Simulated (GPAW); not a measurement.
Here is a GPAW 26.7.0 calculation.

run.py

```python
import numpy as np
from ase.dft.bandgap import bandgap
from ase.io import read, write
from gpaw import GPAW, PW
from gpaw.response.df import DielectricFunction

atoms = read('POSCAR')

calc = GPAW(mode=PW(450),
            xc='PBE',
            kpts={'size': (6, 6, 6), 'gamma': True},
            occupations={'name': 'fermi-dirac', 'width': 0.001},
            nbands=19,
            convergence={'density': 1e-06},
            maxiter=150,
            txt='gpaw.txt')
atoms.calc = calc
energy = atoms.get_potential_energy()
calc.write('gs.gpw')
write('result.traj', atoms)
print(f'Energy: {energy:.6f} eV')
print('Fermi level:', round(calc.get_fermi_level(), 4), 'eV')
print(f'Gap: {bandgap(calc)[0]:.4f} eV, direct: {bandgap(calc, direct=True)[0]:.4f} eV')

for size in [(18, 18, 18)]:
    name = 'x'.join(str(n) for n in size)
    dense = calc.fixed_density(kpts={'size': size, 'gamma': True},
                               nbands=36, convergence={'bands': 30, 'eigenstates': 1e-7},
                               update_fermi_level=True, txt=f'dense-{name}.txt')
    dense.write(f'{name}.gpw', mode='all')
    df = DielectricFunction(f'{name}.gpw', frequencies=np.array([0.0]), hilbert=False, eta=0.001,
                            ecut=80, nbands=30, intraband=False, txt=f'df-{name}.txt')
    for xc in ['RPA']:
        for direction in ['x', 'y', 'z', [0, 1, 1], [1, 0, 1], [1, 1, 0]]:
            e0, e = df.get_macroscopic_dielectric_constant(xc=xc, direction=direction)
            print(f'{name} {xc} {direction}: {e0:.4f} without, {e:.4f} with local fields')
```

Contents of POSCAR:

```
SnS
1.0
    0.0000000000      3.2651420000      3.2651420000
    3.2651420000      0.0000000000      3.2651420000
    3.2651420000      3.2651420000      0.0000000000
Sn S
1 1
Direct
    0.0000000000      0.0000000000      0.0000000000
    0.2500000000      0.2500000000      0.2500000000
```

Potentials or basis: GPAW PAW data sets (gpaw-data 1.2.1), pw.

Run with:

```console
$ OMP_NUM_THREADS=1 python run.py
```

Question: Predict the electronic dielectric tensor (diagonal).

Answer: 9.09.

Question: Predict the band gap on the k mesh.

Answer: 0.31 eV, indirect (least direct gap 0.73 eV).

Electronic dielectric tensor:
```
9.09 0.00 0.00
0.00 9.09 0.00
0.00 0.00 9.09
```

Caveat: the gap is small at this level, which inflates the dielectric constant; the long-wavelength limit can be off by a per cent or two; spin-orbit coupling is left out, which moves the levels of the heavy elements. A k mesh can miss the band edges.

Timing: a run of the GPAW calculation behind this (2 atoms in its input) took 3.3 min (wall time) on one thread of Arm Neoverse V2. The host was shared with other jobs.
